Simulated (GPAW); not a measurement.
Runs of GPAW 26.7.0 on WS2 (Tungstenite). The structure is hexagonal, space group P6_3/mmc (No. 194). The conventional cell has a = 3.180 Å, b = 3.180 Å, c = 12.500 Å, α = 90.00°, β = 90.00°, γ = 120.00°. Around W (site symmetry -6m2) lie 6 S at 2.41 Å. Around S (site symmetry 3m) lie 3 W at 2.41 Å. 

```csv
task,level,potentials or basis,cell,k mesh,ranks,optimizer,fmax,max steps,convergence,mesh quality,gap on the mesh (eV),pressure (GPa),relaxed volume (Å³/atom),largest force (eV/Å)
relaxation of cell and atoms,PBE,"GPAW PAW data sets (gpaw-data 1.2.1), pw",relaxed,5 × 5 × 2,-,BFGS,0.02 eV/Å,60,density=1e-05 forces=0.0001,coarse,1.69,0.0,20.95,0.01
relaxation of cell and atoms,BLYP+D4,"PAW data sets generated in the run's folder for this functional, pw",relaxed,6 × 6 × 2,-,BFGS,0.02 eV/Å,40,-,coarse,(b),0.0,(a),-
relaxation of cell and atoms,PBE+D3(op),"GPAW PAW data sets (gpaw-data 1.2.1), pw",relaxed,5 × 5 × 2,-,BFGS,0.02 eV/Å,60,density=1e-05 forces=0.0001,coarse,0.99,0.0,17.68,0.01
band structure,LDA,"the program's PAW data sets (release 1.2.1) made for this functional, newer versions, pw",as given,6 × 6 × 2,-,-,-,-,-,coarse,0.97,-6.1,-,(c)
```

Alike in all rows: no spin polarisation; cutoff (eV) 600; smearing fermi-dirac 0.05 eV.

Question: Fill in the values left out.

Answer: (a) 17.55; (b) 0.83; (c) 0.41.

Caveats: some runs use coarse meshes; spin-orbit coupling is left out, which moves the levels of the heavy elements; the real-space grid changes only in steps as the cell moves (some runs); an odd mesh through Γ misses points on the zone boundary, where band edges often lie (some runs); this functional lacks dispersion, which binds the layers, so the pressure and a relaxed spacing across them are unreliable (some runs).

A k mesh can miss the band edges, and the runs leave out spin-orbit coupling on W.

Not every run made on this cell is shown here.

Time and hardware: 4 timed runs behind this (inputs of 6 atoms) needed 3.5 to 12 min of wall time each, on one thread of Arm Neoverse V1. Among them: LDA band structure, 3.5 min; PBE cell relaxation, 9.6 min; BLYP+D4 cell relaxation, 12 min. Each time covers all that its run computed. The hosts were shared with other jobs, which can slow a run.
